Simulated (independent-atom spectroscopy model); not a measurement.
# Neutron scattering length density of SbSI

Material: SbSI, density 5.227 g/cm³ (from a cell in the Crystallography Open Database). Computed from tabulated neutron scattering lengths and cross sections; absorption goes as the wavelength, and magnetic scattering is left out.

Wavelength 2.36 Å.

```
Scattering length density                                : 1.54 × 10⁻⁶ Å⁻²
Critical q                                               : 0.00879 Å⁻¹
Absorption coefficient                                   : 0.171 cm⁻¹
Incoherent coefficient                                   : 0.00355 cm⁻¹
N × coherent cross section (no crystal structure)        : 0.0944 cm⁻¹
1/e length, absorption and incoherent                    : 57.4 mm
X-ray scattering length density at Cu Kα (rₑNΣf₁, Henke) : 38.0 × 10⁻⁶ Å⁻²
```
